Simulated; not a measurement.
**PbBrF, relaxed**

Wanted: the geometry at rest of PbBrF (a crystal from a database, its volume scaled a little), relaxing cell and atoms at 20 GPa, and its electronic structure there.

All numbers below are computed with an electronic-structure code (DFT, PBE, no spin polarisation, plane waves, PAW).

### 1 The cell

The structure is tetragonal, space group P4/nmm (No. 129). The conventional cell has a = 4.218 Å, b = 4.218 Å, c = 7.660 Å, α = 90.00°, β = 90.00°, γ = 90.00°. Around Pb (site symmetry 4mm) lie 4 F at 2.58 Å and 5 Br at 3.21 to 3.49 Å. Around F (site symmetry -4m2) lie 4 Pb at 2.58 Å. Br (site symmetry 4mm) is surrounded by 5 Pb at 3.21 to 3.49 Å.

The coordinates stand in the input below.

The first density is read from a saved solution for the starting cell.

### 2 The relaxation

Contents of input.yaml:

```yaml
crystal:
  lattice:
    - [4.218432, 0.0, 0.0]
    - [0.0, 4.218432, 0.0]
    - [0.0, 0.0, 7.659784]
  atoms:
    - { symbol: Pb, position: [0.0, 0.5, 0.195] }
    - { symbol: Pb, position: [0.5, 0.0, 0.805] }
    - { symbol: F, position: [0.0, 0.0, 0.0] }
    - { symbol: F, position: [0.5, 0.5, 0.0] }
    - { symbol: Br, position: [0.0, 0.5, 0.65] }
    - { symbol: Br, position: [0.5, 0.0, 0.35] }
  symmetry: { tolerance: 0.0003 }
kpoints:
  mp_grid: { grid: [6, 6, 4], shift: [0, 0, 0] }
magnetization:
  spin_polarized: false
scf:
  occupations: { method: gaussian, width: 0.0204 }
  lower_state_search: "off"
hamiltonian:
  pseudopotentials: { kind: paw }
  xc: pbe
basis:
  ecutwfc: 420
  fft_grid_basis: typed
relax:
  max_steps: 80
  cell: { p_target: 20.0 }
  f_tol: 0.03
output:
  forces: true
  stress: true
  eigenvalues: true
  bader: true
  populations: true
  elf: true
  write_potential: true
  volumetric_format: npy
  dos:
    e_range: [-12, 8]
    de: 0.05
    projected: { site_lists: { Br: [Br], F: [F], Pb: [Pb] } }
  write_density: true
checkpoint:
  read: saved_state
```

Launch:

```bash
$ dft run input.yaml --threads 2 --pin off --max-ram 2560MiB --backend cpu --events-out ev --progress --plain --runs-dir out
```

What it wrote, shortened:

```text
Warning: checkpoint.read: basis.xc_grid differs: saved 1, current 2 (points along each axis for each point of the dense box; where the key is left out runs that use forces, runs that use the stress, dielectric runs by a finite field, finite-displacement phonons, runs of [...]
Warning: RAYON_NUM_THREADS=2 ignored (pool sized by the plan → 2); use --threads N
[...]
Pseudopotentials: kind: paw
Pseudopotential: Pb, paw, valence charge 14, recommended cutoff 420 eV (normal), Pb.paw
Pseudopotential: F, paw, valence charge 7, recommended cutoff 420 eV (normal), F.paw
Pseudopotential: Br, paw, valence charge 7, recommended cutoff 420 eV (normal), Br.paw
Functional definition: PBE
[...]
Crystal: 6 atoms, lattice volume = 136.307 Å³
Basis set: ecut = 420 eV, 2629 PW (Γ), exchange–correlation on 60×60×108 points (8 copies of the dense FFT grid, shifted against one another)
Bands: 34, of which v1, the nominal top of the filled ones, is band 28 counted from 1 (27 counted from 0)
Symmetry: 16 space group operations
Space group: P4/nmm (ITA 129), of the structure as read, at distance tolerance 1.5e-3 Å
k-points: 30 of 144
[...]
SCF iter   1: F=—  HF=-31000.318107 eV  |F-HF|=—  |Δ(HF+E_count)|=         —  Δρ=3.29e-4  dr2=1.36e-4  ethr=3.29e-7  ⟨swp⟩=4.1  Hψ=7717  notcnv=0
[...]
relax step   1: F+E_penalty+E_count = -31000.31829074 eV  Δ(F+E_penalty+E_count) = +0.000e0 eV  max|allowed force component| = 1.267e-1 eV/Å  Δτ_max = 0.0000 Å  P = +0.697 GPa  Ω = 136.307 Å³  (5 SCF iters, dr2 threshold 1.00e-7 eV, accepted)
[...]
relax step   4: F+E_penalty+E_count = -30998.94635910 eV  Δ(F+E_penalty+E_count) = -5.623e-1 eV  max|allowed force component| = 1.314e-1 eV/Å  Δτ_max = 0.0637 Å  P = +19.508 GPa  Ω = 108.879 Å³  energy of the carried Pulay correction = +3.560e-2 eV  (6 SCF iters, dr2 threshold 6.00e-7 eV, accepted)
[...]
relax step   5: F+E_penalty+E_count = -30998.88425465 eV  Δ(F+E_penalty+E_count) = +6.210e-2 eV  max|allowed force component| = 5.301e-2 eV/Å  Δτ_max = 0.0161 Å  P = +20.048 GPa  Ω = 108.328 Å³  energy of the carried Pulay correction = +3.640e-2 eV  (5 SCF iters, dr2 threshold 6.00e-7 eV, accepted)
[...]
SCF iter   1: F=—  HF=-30998.882365 eV  |F-HF|=—  |Δ(HF+E_count)|=         —  Δρ=2.87e-4  dr2=8.43e-5  ethr=1.33e-7  ⟨swp⟩=3.0  Hψ=5736  notcnv=0
```

### 3 The log goes on: semilocal partner

The log, continued:

```text
preconditioner: auto → Resta (q_TF=auto, 2.444 Å⁻¹)  ε∞=4.0  [insulator: Δε(μ)=2.504 eV  Ē_g=15.491 eV  σ=0.020 eV  W_gap=1.00  n_scr=36 (ndim 8)  ℏωp=26.7 eV  f_vac=0.000  D(μ)=0.00/eV (n_scr^D=0)  ε∞_Penn≈4.0]
SCF iter   2: F=—  HF=-30998.882304 eV  |F-HF|=—  |Δ(HF+E_count)|=   6.08e-5  Δρ=1.69e-4  dr2=2.70e-5  ethr=1.33e-7  ⟨swp⟩=1.6  Hψ=1400  notcnv=0
SCF iter   3: F=—  HF=-30998.882299 eV  |F-HF|=—  |Δ(HF+E_count)|=   5.68e-6  Δρ=9.67e-5  dr2=8.27e-6  ethr=4.83e-8  ⟨swp⟩=2.0  Hψ=1850  notcnv=0
SCF iter   4: F=—  HF=-30998.882297 eV  |F-HF|=—  |Δ(HF+E_count)|=   1.76e-6  Δρ=1.93e-5  dr2=3.59e-7  ethr=1.48e-8  ⟨swp⟩=2.0  Hψ=1822  notcnv=0
SCF iter   5: F=-30998.882297 eV  HF=-30998.882297 eV  |F-HF|=1.61e-8  |Δ(HF+E_count)|=   7.70e-8  Δρ=4.89e-6  dr2=2.41e-8  ethr=3.14e-10  ⟨swp⟩=10.9  Hψ=7805  notcnv=0
SCF 6 converged in 5 iterations: F = -30998.882297 eV  dr2 = 2.41e-8
relax step   6: F+E_penalty+E_count = -30998.88229714 eV  Δ(F+E_penalty+E_count) = +1.958e-3 eV  max|allowed force component| = 9.989e-4 eV/Å  Δτ_max = 0.0070 Å  P = +20.032 GPa  Ω = 108.308 Å³  energy of the carried Pulay correction = +3.643e-2 eV  (5 SCF iters, dr2 threshold 1.76e-7 eV, accepted)
Basis set: ecut = 420 eV, 2127 PW (Γ), exchange–correlation on 54×54×96 points (8 copies of the dense FFT grid, shifted against one another)
Initial wavefunctions: pseudopotential atomic-orbital guess (no wavefunctions were taken with the density)
iter 1 solved again at ethr=1.60e-7 eV; its pass at ethr=3.10e-3 eV (dr2=8.95e-5 eV) is discarded
SCF iter   1: F=—  HF=-30998.871356 eV  |F-HF|=—  |Δ(HF+E_count)|=         —  Δρ=5.63e-4  dr2=4.87e-5  ethr=1.60e-7  ⟨swp⟩=4.5  Hψ=8256  notcnv=0
preconditioner: auto → Resta (q_TF=auto, 2.444 Å⁻¹)  ε∞=4.0  [insulator: Δε(μ)=2.506 eV  Ē_g=15.490 eV  σ=0.020 eV  W_gap=1.00  n_scr=36 (ndim 8)  ℏωp=26.7 eV  f_vac=0.000  D(μ)=0.00/eV (n_scr^D=0)  ε∞_Penn≈4.0]
SCF iter   2: F=—  HF=-30998.871420 eV  |F-HF|=—  |Δ(HF+E_count)|=   6.37e-5  Δρ=2.55e-4  dr2=1.66e-5  ethr=8.70e-8  ⟨swp⟩=2.0  Hψ=1836  notcnv=0
SCF iter   3: F=—  HF=-30998.871429 eV  |F-HF|=—  |Δ(HF+E_count)|=   8.59e-6  Δρ=1.18e-4  dr2=1.89e-6  ethr=2.97e-8  ⟨swp⟩=2.0  Hψ=1298  notcnv=0
SCF iter   4: F=—  HF=-30998.871432 eV  |F-HF|=—  |Δ(HF+E_count)|=   3.56e-6  Δρ=5.76e-6  dr2=9.08e-9  ethr=3.38e-9  ⟨swp⟩=2.0  Hψ=1844  notcnv=0
SCF iter   5: F=—  HF=-30998.871432 eV  |F-HF|=—  |Δ(HF+E_count)|=   9.72e-9  Δρ=1.23e-6  dr2=9.75e-10  ethr=1.62e-11  ⟨swp⟩=3.7  Hψ=2031  notcnv=0
SCF iter   6: F=-30998.871432 eV  HF=-30998.871432 eV  |F-HF|=3.64e-11  |Δ(HF+E_count)|=  5.97e-10  Δρ=2.17e-7  dr2=4.07e-11  ethr=1.00e-12  ⟨swp⟩=5.8  Hψ=6032  notcnv=0
SCF 7 converged in 6 iterations: F = -30998.871432 eV  dr2 = 4.07e-11
relax step   7: F+E_penalty+E_count = -30998.87143212 eV  Δ(F+E_penalty+E_count) = +1.087e-2 eV  max|allowed force component| = 1.255e-3 eV/Å  Δτ_max = 0.0000 Å  P = +19.812 GPa  Ω = 108.308 Å³  stress off target by 2.20e-1 GPa  SCF on the basis re-selected at this cell (its energy is not comparable with the rows above)  (6 SCF iters)
basis re-selected at this cell: Δ(F+E_penalty+E_count) = +1.087e-2 eV, ΔP = -0.220 GPa vs the last step (what re-selecting the basis moved, of the pressure what is left beyond the Pulay correction that the steps carried, after the strain that the cell walked since its last selection, with what the two solves' SCF thresholds leave and, on support functions, any second-order correction that the steps lacked; it is no measure of the basis error at this ecutwfc). The dense FFT grid was sized anew with the basis: this SCF ran on 27×27×48 points, the steps before it on 30×30×54, so part of this shift can come from that change (see relax.cell in the input reference). This SCF's stress stands 2.20e-1 GPa from its target on what of the cell is left free (relax.cell.stress_tol is 5.00e-2 GPa) and its largest allowed force component is 1.26e-3 eV/Å (relax.f_tol is 3.00e-2 eV/Å): not within both, so this SCF does not close the relaxation
Crystal: 6 atoms, lattice volume = 108.148 Å³
iter 1 solved again at ethr=8.03e-8 eV; its pass at ethr=3.10e-3 eV (dr2=4.49e-5 eV) is discarded
SCF iter   1: F=—  HF=-30998.851824 eV  |F-HF|=—  |Δ(HF+E_count)|=         —  Δρ=1.18e-4  dr2=4.17e-5  ethr=8.03e-8  ⟨swp⟩=3.0  Hψ=5482  notcnv=0
preconditioner: auto → Resta (q_TF=auto, 2.445 Å⁻¹)  ε∞=4.0  [insulator: Δε(μ)=2.502 eV  Ē_g=15.498 eV  σ=0.020 eV  W_gap=1.00  n_scr=36 (ndim 8)  ℏωp=26.7 eV  f_vac=0.000  D(μ)=0.00/eV (n_scr^D=0)  ε∞_Penn≈4.0]
SCF iter   2: F=—  HF=-30998.851841 eV  |F-HF|=—  |Δ(HF+E_count)|=   1.73e-5  Δρ=7.43e-5  dr2=4.57e-6  ethr=7.45e-8  ⟨swp⟩=2.8  Hψ=1728  notcnv=0
SCF iter   3: F=—  HF=-30998.851840 eV  |F-HF|=—  |Δ(HF+E_count)|=   1.09e-6  Δρ=2.72e-5  dr2=1.29e-6  ethr=8.16e-9  ⟨swp⟩=2.1  Hψ=1744  notcnv=0
SCF iter   4: F=—  HF=-30998.851840 eV  |F-HF|=—  |Δ(HF+E_count)|=   2.46e-7  Δρ=1.17e-5  dr2=1.23e-7  ethr=2.31e-9  ⟨swp⟩=2.1  Hψ=1430  notcnv=0
SCF iter   5: F=-30998.851840 eV  HF=-30998.851840 eV  |F-HF|=3.05e-9  |Δ(HF+E_count)|=   1.01e-8  Δρ=2.47e-6  dr2=3.62e-9  ethr=2.16e-10  ⟨swp⟩=9.7  Hψ=7223  notcnv=0
SCF 8 converged in 5 iterations: F = -30998.851840 eV  dr2 = 3.62e-9
relax step   8: F+E_penalty+E_count = -30998.85183961 eV  Δ(F+E_penalty+E_count) = +1.959e-2 eV  max|allowed force component| = 1.119e-3 eV/Å  Δτ_max = 0.0008 Å  P = +20.007 GPa  Ω = 108.148 Å³  energy of the carried Pulay correction = +2.320e-4 eV  (5 SCF iters, dr2 threshold 1.21e-7 eV, accepted)
iter 1 solved again at ethr=8.05e-8 eV; its pass at ethr=3.10e-3 eV (dr2=4.51e-5 eV) is discarded
SCF iter   1: F=—  HF=-30998.851542 eV  |F-HF|=—  |Δ(HF+E_count)|=         —  Δρ=1.44e-5  dr2=3.62e-8  ethr=8.05e-8  ⟨swp⟩=4.8  Hψ=8304  notcnv=0
preconditioner: auto → Resta (q_TF=auto, 2.445 Å⁻¹)  ε∞=4.0  [insulator: Δε(μ)=2.501 eV  Ē_g=15.498 eV  σ=0.020 eV  W_gap=1.00  n_scr=36 (ndim 8)  ℏωp=26.7 eV  f_vac=0.000  D(μ)=0.00/eV (n_scr^D=0)  ε∞_Penn≈4.0]
SCF iter   2: F=—  HF=-30998.851568 eV  |F-HF|=—  |Δ(HF+E_count)|=   2.55e-5  Δρ=6.19e-6  dr2=1.18e-8  ethr=6.47e-11  ⟨swp⟩=3.4  Hψ=2507  notcnv=0
SCF iter   3: F=—  HF=-30998.851568 eV  |F-HF|=—  |Δ(HF+E_count)|=   8.04e-9  Δρ=3.02e-6  dr2=1.82e-9  ethr=2.11e-11  ⟨swp⟩=2.1  Hψ=1374  notcnv=0
SCF iter   4: F=—  HF=-30998.851568 eV  |F-HF|=—  |Δ(HF+E_count)|=   2.86e-9  Δρ=2.81e-7  dr2=8.03e-11  ethr=3.24e-12  ⟨swp⟩=2.0  Hψ=1859  notcnv=0
SCF iter   5: F=-30998.851568 eV  HF=-30998.851568 eV  |F-HF|=1.46e-11  |Δ(HF+E_count)|=  7.28e-11  Δρ=9.62e-8  dr2=1.34e-11  ethr=1.00e-12  ⟨swp⟩=7.4  Hψ=5469  notcnv=0
SCF 9 converged in 5 iterations: F = -30998.851568 eV  dr2 = 1.34e-11
relax step   9: F+E_penalty+E_count = -30998.85156757 eV  Δ(F+E_penalty+E_count) = +2.720e-4 eV  max|allowed force component| = 1.134e-3 eV/Å  Δτ_max = 0.0000 Å  P = +20.004 GPa  Ω = 108.148 Å³  stress off target by 8.92e-3 GPa  SCF on the basis re-selected at this cell (its energy is not comparable with the rows above)  (5 SCF iters)
basis re-selected at this cell: Δ(F+E_penalty+E_count) = +2.720e-4 eV, ΔP = -0.003 GPa vs the last step (what re-selecting the basis moved, of the pressure what is left beyond the Pulay correction that the steps carried, after the strain that the cell walked since its last selection, with what the two solves' SCF thresholds leave and, on support functions, any second-order correction that the steps lacked; it is no measure of the basis error at this ecutwfc). This SCF's stress stands 8.92e-3 GPa from its target on what of the cell is left free (relax.cell.stress_tol is 5.00e-2 GPa) and its largest allowed force component is 1.13e-3 eV/Å (relax.f_tol is 3.00e-2 eV/Å): within both
SCF converged after 5 iterations
Free energy (F): -30998.851568 eV
Harris-Foulkes:  -30998.851568 eV  (|F-HF|=1.46e-11)
Internal energy: -30998.851568 eV  (E = F + TS)
E sigma→0 (E₀):  -30998.851568 eV
Fermi energy:    10.469477 eV
--- Per-component energies (eV) ---
  E_band       = -46.493621
  E_kinetic    = 1268.744628
  E_local      = -3776.653821  (includes V_loc(G=0)·N_el)
  E_nonlocal   = 990.181079
  E_hartree    = 1485.248158
  E_xc         = -1139.008800
  E_vxc        = -687.729198  (∫ρ·V_xc dr)
  E_paw        = -25698.141792  (= ΣΔE_a)
  E_vpaw       = -811.536781  (= ΣTr[D̂ρ^β])
  E_aug_tail   = 0.004192  (compensation charges beyond the density's cutoff)
  E_ewald      = -4129.225213
  E_smearing   = -0.000000  (= −TS)
  E_closure    = 0.000000  (closes the sum)
  Σ components = -30998.851568   (vs F -30998.851568, Δ=0.00e0)
--- Forces (eV/Å), atoms counted from 1 ---
  atom   1  Pb    -0.00000000     0.00000000     0.00113413
  atom   2  Pb     0.00000000     0.00000000    -0.00113413
  atom   3  F      0.00000000    -0.00000000    -0.00000000
  atom   4  F     -0.00000000     0.00000000     0.00000000
  atom   5  Br     0.00000000    -0.00000000     0.00041619
  atom   6  Br    -0.00000000     0.00000000    -0.00041619
  max |Σ_I F_I| component: 1.38e-17 eV/Å
--- Stress (GPa, compression-positive) ---
       20.000799       0.000000      -0.000000
        0.000000      20.000799      -0.000000
       -0.000000      -0.000000      20.008918
  P = ⅓ Tr σ = 20.0035 GPa (200.035 kbar)
--- Band table (eV; the first three rows and the last of 30) ---
  k-point 0: bands = ["-13.8710", "-13.2724", "-6.5475", "-6.4467", "-6.4066", "-6.4066", "-6.3728", "-6.3243", "-6.3155", "-6.3155", "-6.3046", "-6.2268", "-5.9135", "-4.6849", "1.2740", "3.7529", "3.9269", "3.9269", "5.3344", "5.7433", "5.7433", "6.1305", "6.2808", "6.6202", "6.6202", "7.6090", "7.6090", "8.7977", "13.6161", "14.3511", "14.7765", "15.5618", "15.5618", "16.7680"]
  k-point 1: bands = ["-13.8705", "-13.2724", "-6.5224", "-6.4475", "-6.4027", "-6.4027", "-6.3935", "-6.3239", "-6.3197", "-6.3197", "-6.3051", "-6.2260", "-5.9324", "-4.6776", "1.4920", "3.2177", "3.9652", "3.9652", "5.3340", "5.7368", "5.7368", "6.0178", "6.4340", "6.4340", "6.9255", "7.7799", "7.7799", "9.0233", "12.4782", "14.5114", "14.8578", "15.6980", "15.6980", "16.5548"]
  k-point 2: bands = ["-13.8701", "-13.2724", "-6.4743", "-6.4483", "-6.4379", "-6.3983", "-6.3983", "-6.3244", "-6.3244", "-6.3234", "-6.3056", "-6.2253", "-5.9499", "-4.6708", "1.8810", "2.5942", "4.0061", "4.0061", "5.3332", "5.7270", "5.7270", "5.9558", "6.2850", "6.2850", "7.5339", "7.9143", "7.9143", "9.2188", "11.7201", "14.1946", "14.9500", "16.0125", "16.0125", "16.1641"]
  k-point 29: bands = ["-13.5441", "-13.5441", "-6.6459", "-6.6459", "-6.3502", "-6.3502", "-6.3345", "-6.3345", "-6.2792", "-6.2792", "-6.2016", "-6.2016", "-4.5358", "-4.5358", "1.2852", "1.2852", "3.4377", "3.4377", "5.6568", "5.6568", "5.8620", "5.8620", "6.0119", "6.0119", "6.2447", "6.2447", "7.5300", "7.5300", "14.5954", "14.5954", "14.9665", "14.9665", "15.5423", "15.5423"]
--- Relaxed structure (7 steps of the walk, 7 accepted, 2 SCFs on fresh bases) ---
  F+E_penalty+E_count = -30998.85156757 eV   max|allowed force component| = 1.134e-3 eV/Å   (the final SCF, on the basis selected at the relaxed cell)
  cell:  # Å, volume = 108.1484 Å³
    - [3.941094833633673, -2.594902800323864e-33, -4.069956827007217e-33]
    - [-2.594902800323864e-33, 3.941094833633673, 2.4444379041073666e-33]
    - [-5.0969928303988114e-33, 4.438584371367167e-33, 6.9628367635818975]
  atoms:
    - { symbol: Pb, position: [-7.613330894707203e-34, 0.5, 0.2064773721759371] }
    - { symbol: Pb, position: [0.5, -6.10072407330547e-36, 0.793522627824063] }
    - { symbol: F, position: [-1.2207391307598531e-33, 4.778033592126054e-36, -6.039242450272076e-19] }
    - { symbol: F, position: [0.5, 0.5, -6.03924245027208e-19] }
    - { symbol: Br, position: [1.893794782465761e-33, 0.5, 0.6403708005053241] }
    - { symbol: Br, position: [0.5, 3.886332144139861e-36, 0.35962919949467576] }
--- Löwdin populations: 6 sites ---
  site symbol       q [e]
     0     Pb     13.2295
     1     Pb     13.2295
     2      F      7.5093
     3      F      7.5093
     4     Br      7.1604
     5     Br      7.1604
  spilling = 0.003599 (of n_electrons = 56.000000)
--- Bader charges: 6 sites ---
  site symbol  charge [e]  shift [e]
     0     Pb      1.3562     0.0002
     1     Pb      1.3562     0.0002
     2      F     -0.7773     0.0002
     3      F     -0.7773     0.0002
     4     Br     -0.5789     0.0000
     5     Br     -0.5789     0.0000
  estimated error of the sums over rays = 3.8e-4 e
```

Wall time 48 s (2 threads of Arm Neoverse V2, shared host); peak memory 0.49 GiB.

Relaxation path:

| step | energy from step 1 (eV/cell) | largest force component (eV/Å) | pressure (GPa) | volume (Å³) |
| --- | --- | --- | --- | --- |
| 1 | 0.0000 | 0.1267 | 0.70 | 136.31 |
| 2 | 0.6518 | 0.5782 | 12.20 | 117.32 |
| 3 | 1.9342 | 0.2699 | 24.38 | 104.81 |
| 4 | 1.3719 | 0.1314 | 19.51 | 108.88 |
| 5 | 1.4340 | 0.0530 | 20.05 | 108.33 |
| 6 | 1.4360 | 0.0010 | 20.03 | 108.31 |
| 7 | 1.4469 | 0.0013 | 19.81 | 108.31 |
| 8 | 1.4665 | 0.0011 | 20.01 | 108.15 |
| 9 | 1.4667 | 0.0011 | 20.00 | 108.15 |

Step 1 is the start. Steps 7, 9 repeat the geometry before on a plane-wave basis chosen anew for that cell, so the energy can jump there without any move; the table keeps such jumps.

| input's cell | before | after | change |
| --- | --- | --- | --- |
| a (Å) | 4.218 | 3.941 | -6.6 % |
| b (Å) | 4.218 | 3.941 | -6.6 % |
| c (Å) | 7.660 | 6.963 | -9.1 % |
| volume (Å³/atom) | 22.72 | 18.02 | -20.7 % |

The largest move, 0.08 Å, apart from the change of the cell, is shared by several atoms, Pb1 among them.

With a target pressure of 20 GPa the walk minimises the enthalpy, not the energy.

### 4 States by energy

Counts of states in windows (eV from the Fermi level; tetrahedra), total and projected:

| from | to | total | Br p | F p | Pb s | Pb p |
| --- | --- | --- | --- | --- | --- | --- |
| -10.0 | -9.0 | 2.47 | 0.31 | 0.66 | 1.42 | 0.02 |
| -9.0 | -8.0 | 1.25 | 0.17 | 0.26 | 0.74 | 0.01 |
| -8.0 | -7.0 | 0.27 | 0.03 | 0.03 | 0.18 | 0.00 |
| -7.0 | -6.0 | 4.03 | 0.60 | 2.71 | 0.01 | 0.60 |
| -6.0 | -5.0 | 5.29 | 1.17 | 3.29 | 0.10 | 0.60 |
| -5.0 | -4.0 | 4.17 | 1.10 | 2.69 | 0.10 | 0.20 |
| -4.0 | -3.0 | 3.52 | 2.41 | 0.67 | 0.15 | 0.22 |
| -3.0 | -2.0 | 4.52 | 3.35 | 0.53 | 0.41 | 0.15 |
| -2.0 | -1.0 | 2.48 | 1.45 | 0.29 | 0.66 | 0.05 |
| -1.0 | 0.0 | 0.00 | 0.00 | 0.00 | 0.00 | 0.00 |
| 0.0 | 1.0 | 0.00 | 0.00 | 0.00 | 0.00 | 0.00 |
| 1.0 | 2.0 | 0.04 | 0.00 | 0.00 | 0.00 | 0.03 |
| 2.0 | 3.0 | 1.51 | 0.10 | 0.07 | 0.02 | 1.06 |

On the mesh the valence top lies at -1.25 eV and the conduction bottom at 1.25 eV on this scale.

### 5 Charges

Gathered by element (positive charge: electrons given up): Löwdin charges also hold the electrons that the projection spills.

| element | atoms | Bader charge (e) | Bader volume (Å³) | Löwdin charge (e) |
| --- | --- | --- | --- | --- |
| Pb | 2 | +1.36 | 18.1 | +0.77 |
| F | 2 | -0.78 | 11.1 | -0.51 |
| Br | 2 | -0.58 | 24.9 | -0.16 |

The Löwdin projection spills 0.4 % of the electrons and depends on the orbitals chosen; where it disagrees with Bader's partition, neither is an observable.

### 6 Real-space fields

Maps in the plane spanned by b and c at height 0.000 along a (axes of the input's cell), one cell: b runs left to right (12 points from zero), c bottom to top (21 points), 90° apart. These are the smooth PAW fields, not the true ones near the nuclei.

Valence density. Ten steps from '0' (0.03 e/Å³) to '9' (14.10 e/Å³), finer at the low end (step k begins (100^(k/10) - 1)/99 of the way up):
```
874100000147
542000000024
211000000011
000112221100
000133433100
001244444210
001343134310
001343134310
001244444210
000134443100
000112221100
000011111000
000012221000
000124442100
001246764210
001368886310
001368986310
211357775311
542234543224
874212221247
985200000258
```

ELF. Ten even steps from '0' (0.00) to '9' (0.89):
```
788300000388
885100000158
431013431013
000268886200
002699999620
015897479851
016980008961
017980008971
015997479951
002799999720
000268886200
000012221000
000122222100
001245554210
001453235410
002440004420
001430003410
421342024312
883135453138
788213431288
478401110487
```

Atoms within 0.2 Å of the plane, in fractions of b and c: Pb at (0.50, 0.21), F at (0.00, 1.00), Br at (0.50, 0.64).

Scans along the contacts give these minima of the density:

| contact | length (Å) | minimum at (fraction) | density (e/Å³) | ELF |
| --- | --- | --- | --- | --- |
| Br5–Pb2 | 2.984 | 0.50 | 0.223 | 0.22 |

```
fraction  Br5–Pb2
     0.2     1.19
     0.3     0.84
     0.4    0.373
     0.5    0.223
     0.6    0.341
     0.7     1.04
     0.8     3.34
```

(Smooth valence density in e/Å³ at fractions of each contact.)

### 7 What came out

```
                            quantity                                                                      value
                               moves                                                                          6
                        largest move                                                                0.08 Å (Pb)
space group (0.01 Å), before / after                                                            P4/nmm / P4/nmm
                                cell  a = 3.941 Å, b = 3.941 Å, c = 6.963 Å, α = 90.00°, β = 90.00°, γ = 90.00°
                              volume                                                    18.02 Å³/atom (-20.7 %)
                 pressure at the end                                                                  20.00 GPa
                          gap (mesh)                                                            2.50 eV, direct
                       Bader charges                                              Pb +1.36, F -0.78, Br -0.58 e
```

In words: The volume shrank by 20.7 %, and the largest move of an atom is 0.08 Å apart from the change of the cell. With 16 symmetry operations imposed, the end may be a saddle point towards distortions that break them. There is a gap of 2.50 eV, direct at the points sampled; within 0.7 eV of the edges the states project mainly on Br p (59 %) and Pb s (27 %) below and Pb p (78 %) above. Spin-orbit coupling is left out, and with elements this heavy it can move the gap by tenths of an eV. By Bader's partition Pb gives up most (+1.36 e) and F takes most (-0.78 e).

These are semilocal Kohn-Sham gaps, which aren't the measured quantity. Such gaps usually fall short of the measured ones; spin-orbit coupling, left out here, narrows gaps with Pb, so the two errors partly cancel.
